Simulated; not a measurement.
# SrC2: the effect of functional

SrC2:

```
CELL_PARAMETERS angstrom
-2.08422 2.08422 3.42752
2.08422 -2.08422 3.42752
2.08422 2.08422 -3.42752
ATOMIC_POSITIONS crystal
Sr 0.00000 0.00000 0.00000
C 0.58800 0.58800 0.00000
C 0.41200 0.41200 0.00000
```

The cell isn't the ideal one: volume scaled by 1.04.

Alike in all runs:

* Program: an electronic-structure code
* Task: single point
* Potentials or basis: built-in PAW
* k mesh: 9 × 9 × 9
* Occupations: fermi-dirac, width 0.05 eV
* Spin: no spin polarisation

**Question.** One run gave: gap on the mesh 1.87 eV; pressure -0.7 GPa; largest force 4.47 eV/Å. Which functional did it use?
A. PBEsol
B. r2SCAN
C. LDA

**Answer.** C.

```csv
functional,cutoff,gap on the mesh (eV),pressure (GPa),largest force (eV/Å)
LDA,420 eV (not typed: the program's choice for these potentials),1.87,-0.7,4.47
PBEsol,420 eV (not typed: the program's choice for these potentials),1.91,1.6,5.06
r2SCAN,500 eV (not typed: the program's choice for these potentials),2.36,2.4,4.40
```

Caveats: odd divisions of the mesh miss points on the zone boundary, where band edges often lie, so the gap on the mesh can be too wide; the PAW data sets come from PBE, with cores solved anew for the run's functional, which leaves a small shift of forces and pressure; forces of over 1 eV/Å show positions far from the minimum, so gaps and moduli don't describe the material at rest.

A k mesh can miss the band edges.

Wall-clock times with 3 atoms in the input: LDA single point, 1.8 s; PBEsol single point, 1.8 s; r2SCAN single point, 5.6 s. They ran on 2 threads of Arm Neoverse V1. Launch command: `dft run input.yaml --threads 2 --pin off --max-ram 5632MiB --backend cpu --events-out ev --progress --plain --runs-dir out`. Each time covers all that its run computed. The hosts were shared with other jobs. The program was a development build.
